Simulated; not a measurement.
# Structures of NiPt: which is lowest?

Plane-wave DFT with scalar-relativistic PAW potentials, cutoff 420 eV, Γ-centred meshes chosen by cell and gap, Gaussian smearing with energies taken to zero width. Every cell was relaxed (cell and atoms) in a run of its own, within the symmetry of its start. Functional: PBEsol.

Relaxed structures (starts from databases or built by putting these elements on another compound's sites):
A. P4/mmm, 2 atoms in the computed cell, a = 2.680 Å, c = 3.575 Å; sites (symmetry × multiplicity) Ni 4/mmm × 1, Pt 4/mmm × 1; start: database
B. R-3m, 2 atoms in the computed cell, a = 2.680 Å, c = 12.554 Å; sites (symmetry × multiplicity) Ni -3m × 3, Pt -3m × 3; start: built

Q: Rank them by energy. Could pressure change the order?

A:
| structure | group | E − E(lowest) (meV/atom) | V (Å³/atom) | gap on mesh (eV) |
| --- | --- | --- | --- | --- |
| A | P4/mmm | 0.0 | 12.84 | 0.00 |
| B | R-3m | 44 | 13.02 | 0.00 |

A is lowest, 44 meV/atom under B. The lowest is also the densest of these, so pressure wouldn't bring one of the others in at first order. Other structures may lie lower than all of these, and vibrations aren't counted.

Spin-orbit coupling is left out, which matters for the bands of heavy elements. Magnetic cells started from one order each; another order can shift an energy by tens of meV per atom.

Cost: of two timed runs behind this (PBEsol cell relaxation; inputs of 2 atoms), the shorter took 5 min of wall time and the longer 6.1 min, on one thread of Arm Neoverse N1 (where recorded). Launch command of the longer: `dft run input.yaml --threads 1 --pin off --max-ram 1331MiB --backend cpu --events-out ev --progress --plain --runs-dir out`. Some hosts were shared, so the times are rough. The program was a development build.
